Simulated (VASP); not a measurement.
# MoSe2 (P6_3/mmc) in VASP: further runs

Aim: see how the results for MoSe2 move with the level of theory and the settings. Levels: TB-mBJ, PBE. Tasks: band structure, dielectric tensor, optical spectrum.

All numbers are computed with VASP 6.6.1; they aren't measurements. Logs are shortened: lines on timing, memory, paths and dates and some standing lists are left out, and cuts for length are marked.

**1. The crystal as given**

The structure is hexagonal, space group P6_3/mmc (No. 194). Conventional cell: a = 3.279 Å, b = 3.279 Å, c = 12.725 Å, α = 90.00°, β = 90.00°, γ = 120.00°. Mo (site symmetry -6m2) has 6 Se at 2.53 Å as nearest neighbours. Se (site symmetry 3m) has 3 Mo at 2.53 Å as nearest neighbours.

**2. Band structure, TB-mBJ, spin-orbit coupling, no magnetisation**

POSCAR

```
MoSe2                                   
1.0
    3.2786626285      0.0000000000      0.0000000000
   -1.6393313142      2.8394051267      0.0000000000
    0.0000000000      0.0000000000     12.7250115930
  Mo              Se            
     2     4
Direct
     0.3333333332999970    0.6666666667000030    0.2500000000000000
     0.6666666667000030    0.3333333332999970    0.7500000000000000
     0.3333333332999970    0.6666666667000030    0.6183309793776672
     0.6666666667000030    0.3333333332999970    0.1183309793776672
     0.3333333332999970    0.6666666667000030    0.8816690206223328
     0.6666666667000030    0.3333333332999970    0.3816690206223328
```

INCAR.step1

```
  PREC = Accurate
  ENCUT = 520
  EDIFF = 1E-5
  ISMEAR = 0
  SIGMA = 0.03
  LREAL = F
  LASPH = T
  NELM = 80
  ALGO = Normal
  ISIF = 2
  LWAVE = T
  LCHARG = F
  LNONCOLLINEAR = T
  MAGMOM = 0 0 0 0 0 0 0 0 0 0 0 0 0 0 0 0 0 0
  LORBIT = 11
  LSORBIT = T
  GGA_COMPAT = F
  LMAXMIX = 4
  NBANDS = 68
  KPAR = 4
  GGA = PE
```

INCAR.step2

```
  PREC = Accurate
  ENCUT = 520
  EDIFF = 1E-6
  ISMEAR = 0
  SIGMA = 0.03
  LREAL = F
  LASPH = T
  NELM = 80
  ALGO = Normal
  ISIF = 2
  LWAVE = F
  LCHARG = F
  LNONCOLLINEAR = T
  MAGMOM = 0 0 0 0 0 0 0 0 0 0 0 0 0 0 0 0 0 0
  LORBIT = 11
  LSORBIT = T
  GGA_COMPAT = F
  LMAXMIX = 4
  METAGGA = MBJ
  NBANDS = 68
  KPAR = 4
  ISTART = 1
```

KPOINTS

```
Automatic mesh
0
Gamma
  9 9 2
```

KPOINTS_OPT

```
explicit points
168
Reciprocal
 0.0000000000  0.0000000000  0.0000000000 1
 0.0555555556  0.0000000000  0.0000000000 1
 0.1111111111  0.0000000000  0.0000000000 1
 0.1666666667  0.0000000000  0.0000000000 1
 0.2222222222  0.0000000000  0.0000000000 1
 0.2777777778  0.0000000000  0.0000000000 1
[... 160 lines left out ...]
 0.5000000000  0.0000000000  0.0718584600 1
 0.5000000000  0.0000000000 -0.0718584600 1
```

Potentials or basis: VASP PAW PBE potentials, release 64 (Mo_sv, Se).

The run is started by

```console
$ cat potpaw_PBE.64/Mo_sv/POTCAR potpaw_PBE.64/Se/POTCAR > POTCAR
$ cp INCAR.step1 INCAR
$ mpirun -np 4 vasp_ncl > vasp.out
$ cp INCAR.step2 INCAR
$ mpirun -np 4 vasp_ncl > vasp.out
```

OUTCAR:

```text
PREC = Accurate
   ENCUT = 520
   EDIFF = 1E-6
   ISMEAR = 0
   LREAL = F
   LASPH = T
   NELM = 80
   ISIF = 2
   LNONCOLLINEAR = T
   LORBIT = 11
   LSORBIT = T
   METAGGA = MBJ
   ISTART = 1

 ion  position               nearest neighbor table
   1  0.333  0.667  0.250-   4 2.53   6 2.53   4 2.53   6 2.53   4 2.53   6 2.53
   2  0.667  0.333  0.750-   3 2.53   5 2.53   3 2.53   5 2.53   3 2.53   5 2.53
   3  0.333  0.667  0.618-   2 2.53   2 2.53   2 2.53
   4  0.667  0.333  0.118-   1 2.53   1 2.53   1 2.53
   5  0.333  0.667  0.882-   2 2.53   2 2.53   2 2.53
   6  0.667  0.333  0.382-   1 2.53   1 2.53   1 2.53

  LATTYP: Found a hexagonal cell.
 ALAT       =     3.2786626285
 C/A-ratio  =     3.8811591905

  Lattice vectors:

 A1 = (   3.2786626285,   0.0000000000,   0.0000000000)
 A2 = (  -1.6393313142,   2.8394051267,   0.0000000000)
 A3 = (   0.0000000000,   0.0000000000,  12.7250115930)

Analysis of symmetry for initial positions (statically):
=====================================================================
 Subroutine PRICEL returns:
 Original cell was already a primitive cell.

 Routine SETGRP: Setting up the symmetry group for a
 hexagonal supercell.

 Subroutine GETGRP returns: Found 24 space group operations
 (whereof 12 operations were pure point group operations)
 out of a pool of 24 trial point group operations.

The static configuration has the point symmetry D_3d.
 The point group associated with its full space group is D_6h.

Analysis of symmetry for dynamics (positions and initial velocities):
=====================================================================
 Subroutine PRICEL returns:
 Original cell was already a primitive cell.

 Routine SETGRP: Setting up the symmetry group for a
 hexagonal supercell.

 Subroutine GETGRP returns: Found 24 space group operations
 (whereof 12 operations were pure point group operations)
 out of a pool of 24 trial point group operations.

The dynamic configuration has the point symmetry D_3d.
 The point group associated with its full space group is D_6h.

Analysis of structural, dynamic, and magnetic symmetry:
[... 1799 lines left out ...]
 VOLUME and BASIS-vectors are now :
 -----------------------------------------------------------------------------
  energy-cutoff  :      520.00
  volume of cell :      118.46
      direct lattice vectors                 reciprocal lattice vectors
     3.278662628  0.000000000  0.000000000     0.305002409  0.176093223  0.000000000
    -1.639331314  2.839405127  0.000000000     0.000000000  0.352186446  0.000000000
     0.000000000  0.000000000 12.725011593     0.000000000  0.000000000  0.078585390

 POSITION                                       TOTAL-FORCE (eV/Angst)
 -----------------------------------------------------------------------------------
     -0.00000      1.89294      3.18125        -0.000000     -0.000000     -0.000000
      1.63933      0.94647      9.54376         0.000000      0.000000     -0.000000
     -0.00000      1.89294      7.86827         0.000000      0.000000      0.298547
      1.63933      0.94647      1.50576        -0.000000      0.000000      0.298547
     -0.00000      1.89294     11.21925         0.000000      0.000000     -0.298547
      1.63933      0.94647      4.85674        -0.000000      0.000000     -0.298547
 -----------------------------------------------------------------------------------
    total drift:                                0.000000      0.000000     -0.000000

  FREE ENERGIE OF THE ION-ELECTRON SYSTEM (eV)
  ---------------------------------------------------
  free  energy   TOTEN  =       871.1270561144 eV

  energy  without entropy=      871.1270561144  energy(sigma->0) =      871.12705611

 Spin-Orbit-Coupling matrix elements

 Ion:    1  E_soc:     -0.1965465
 l=   1
     0.0000000    -0.0295953    -0.0295960
    -0.0295953     0.0000000    -0.0295953
    -0.0295960    -0.0295953     0.0000000
 l=   2
     0.0000000    -0.0005578     0.0000000    -0.0005578    -0.0030018
    -0.0005578     0.0000000    -0.0018825    -0.0004886    -0.0005578
     0.0000000    -0.0018825     0.0000000    -0.0018825     0.0000000
    -0.0005578    -0.0004886    -0.0018825     0.0000000    -0.0005578
    -0.0030018    -0.0005578     0.0000000    -0.0005578     0.0000000
 l=   3
     0.0000000     0.0000000     0.0000000     0.0000000     0.0000000     0.0000000     0.0000000
     0.0000000     0.0000000     0.0000000     0.0000000     0.0000000     0.0000000     0.0000000
     0.0000000     0.0000000     0.0000000     0.0000000     0.0000000     0.0000000     0.0000000
     0.0000000     0.0000000     0.0000000     0.0000000     0.0000000     0.0000000     0.0000000
[... 89 lines left out ...]
 l=   2
     0.0000000     0.0000007     0.0000000     0.0000007    -0.0000059
     0.0000007     0.0000000    -0.0000006     0.0000072     0.0000007
     0.0000000    -0.0000006     0.0000000    -0.0000006     0.0000000
     0.0000007     0.0000072    -0.0000006     0.0000000     0.0000007
    -0.0000059     0.0000007     0.0000000     0.0000007     0.0000000
 l=   3
     0.0000000     0.0000000     0.0000000     0.0000000     0.0000000     0.0000000     0.0000000
     0.0000000     0.0000000     0.0000000     0.0000000     0.0000000     0.0000000     0.0000000
     0.0000000     0.0000000     0.0000000     0.0000000     0.0000000     0.0000000     0.0000000
     0.0000000     0.0000000     0.0000000     0.0000000     0.0000000     0.0000000     0.0000000
     0.0000000     0.0000000     0.0000000     0.0000000     0.0000000     0.0000000     0.0000000
     0.0000000     0.0000000     0.0000000     0.0000000     0.0000000     0.0000000     0.0000000
     0.0000000     0.0000000     0.0000000     0.0000000     0.0000000     0.0000000     0.0000000

 total charge

# of ion       s       p       d       tot
------------------------------------------
    1        2.254   6.177   3.895  12.326
    2        2.254   6.177   3.895  12.326
    3        1.606   2.471   0.066   4.144
    4        1.606   2.471   0.066   4.144
    5        1.606   2.471   0.066   4.144
    6        1.606   2.471   0.066   4.144
--------------------------------------------------
tot         10.931  22.240   8.056  41.227

 magnetization (x)

# of ion       s       p       d       tot
------------------------------------------
    1       -0.000   0.000   0.000   0.000
    2        0.000  -0.000   0.000   0.000
    3       -0.000   0.000  -0.000   0.000
    4        0.000   0.000   0.000   0.000
    5        0.000   0.000   0.000   0.000
    6       -0.000  -0.000  -0.000  -0.000
--------------------------------------------------
tot         -0.000   0.000   0.000   0.000

 magnetization (y)

# of ion       s       p       d       tot
------------------------------------------
    1        0.000   0.000   0.000   0.000
    2        0.000   0.000   0.000   0.000
    3       -0.000   0.000   0.000  -0.000
    4       -0.000   0.000   0.000  -0.000
    5        0.000   0.000   0.000   0.000
    6       -0.000   0.000   0.000  -0.000
--------------------------------------------------
tot         -0.000   0.000   0.000  -0.000

 magnetization (z)

# of ion       s       p       d       tot
------------------------------------------
    1        0.000   0.000   0.000   0.000
    2        0.000   0.000   0.000   0.000
    3        0.000   0.000   0.000   0.000
    4        0.000   0.000   0.000   0.000
    5        0.000   0.000   0.000   0.000
    6        0.000   0.000   0.000   0.000
--------------------------------------------------
tot          0.000   0.000   0.000   0.000
```

OSZICAR.step1:

```text
N       E                     dE             d eps       ncg     rms          rms(c)
DAV:   1     0.464323023934E+03    0.46432E+03   -0.28271E+04  3576   0.143E+03
DAV:   2    -0.138888673043E+02   -0.47821E+03   -0.46141E+03  3924   0.368E+02
DAV:   3    -0.413882476098E+02   -0.27499E+02   -0.26822E+02  3904   0.788E+01
DAV:   4    -0.420180920836E+02   -0.62984E+00   -0.62416E+00  3892   0.111E+01
DAV:   5    -0.420271035483E+02   -0.90115E-02   -0.89951E-02  3796   0.130E+00    0.253E+01
DAV:   6    -0.408225377581E+02    0.12046E+01   -0.84073E+00  3444   0.188E+01    0.758E+00
DAV:   7    -0.404687271839E+02    0.35381E+00   -0.51445E+00  3356   0.135E+01    0.660E+00
DAV:   8    -0.400908840042E+02    0.37784E+00   -0.72349E-01  3364   0.571E+00    0.198E+00
DAV:   9    -0.400943692827E+02   -0.34853E-02   -0.12772E-01  3588   0.177E+00    0.968E-01
DAV:  10    -0.400899372293E+02    0.44321E-02   -0.10478E-02  3372   0.710E-01    0.343E-01
DAV:  11    -0.400900544959E+02   -0.11727E-03   -0.31951E-03  3648   0.323E-01    0.852E-02
DAV:  12    -0.400900270939E+02    0.27402E-04   -0.40040E-04  3412   0.129E-01    0.261E-02
DAV:  13    -0.400900277554E+02   -0.66156E-06   -0.26861E-05  3004   0.255E-02
   1 F= -.40090028E+02 E0= -.40090028E+02  d E =-.346618E-23  mag=     0.0000     0.0000    -0.0000
```

It took 8.7 min on 4 MPI ranks of Intel Xeon 6975P-C (Granite Rapids), shared host; peak memory 0.83 GiB.

Results:

```yaml
Valence_electrons_inside_the_program's_atomic_spheres: Mo 12.33; Se 4.14
```

[end of part 1 of 3]
